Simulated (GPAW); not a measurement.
The system is MgBr2.

```
CELL_PARAMETERS angstrom
3.81000 0.00000 0.00000
-1.90500 3.29956 0.00000
0.00000 0.00000 6.26000
ATOMIC_POSITIONS crystal
Br 0.66667 0.33333 0.75000
Br 0.33333 0.66667 0.25000
Mg 0.00000 0.00000 0.00000
```

```yaml
Program: GPAW 26.7.0
Task: relaxation of cell and atoms
Functional: PBEsol
Dispersion: D3(BJ)
Potentials_or_basis: PAW data sets generated in the run's folder for this functional
Cutoff: 800 eV
Basis: pw
k_mesh: 6 × 6 × 3
Occupations: fermi-dirac, width 0.05 eV
Spin: no spin polarisation
```

At the start: pressure -2.3 GPa; volume 26.23 Å³/atom.

Task: Where does the relaxation end?

Result: Over 13 steps the energy falls by 12.6 meV/atom and the volume is 24.86 Å³/atom (-5.2 %); space group P-3m1 (No. 164, to 0.05 Å).

Step by step:
| step | energy change (eV) | largest force (eV/Å) | pressure (GPa) | volume (Å³) |
| --- | --- | --- | --- | --- |
| 1 | 0.0000 | 0.3891 | -2.28 | 78.70 |
| 2 | -0.0098 | 0.3284 | -1.99 | 78.28 |
| 3 | -0.0355 | 0.0623 | -0.02 | 75.79 |
| 4 | -0.0357 | 0.0360 | -0.15 | 75.91 |
| 5 | -0.0358 | 0.0284 | -0.17 | 75.91 |
| 6 | -0.0364 | 0.0100 | -0.25 | 75.67 |
| 7 | -0.0369 | 0.0300 | -0.21 | 75.24 |
| 8 | -0.0373 | 0.0271 | -0.06 | 74.74 |
| 9 | -0.0374 | 0.0119 | 0.04 | 74.58 |
| 10 | -0.0375 | 0.0022 | 0.08 | 74.56 |
| 11 | -0.0375 | 0.0063 | 0.10 | 74.56 |
| 12 | -0.0376 | 0.0151 | 0.11 | 74.56 |
| 13 | -0.0377 | 0.0147 | 0.07 | 74.58 |

Final structure:
```cif
data_structure
_symmetry_space_group_name_H-M 'P 1'
_symmetry_Int_Tables_number 1
_cell_length_a 3.7672
_cell_length_b 3.7672
_cell_length_c 6.0686
_cell_angle_alpha 90.000
_cell_angle_beta 90.000
_cell_angle_gamma 120.000
_cell_volume 74.58
loop_
_atom_site_label
_atom_site_type_symbol
_atom_site_fract_x
_atom_site_fract_y
_atom_site_fract_z
_atom_site_occupancy
Br1 Br 0.66667 0.33333 0.75200 1
Br2 Br 0.33333 0.66667 0.24800 1
Mg1 Mg 0.00000 0.00000 0.00000 1
```

Caveat: the real-space grid changes only in steps as the cell moves.

Run time: the PBEsol+D3(BJ) cell relaxation behind this (3 atoms in its input) needed 7.6 min of wall time on one thread of Intel Xeon at 2.5 GHz (Skylake/Cascade Lake). The host was shared with other jobs, which can slow a run.
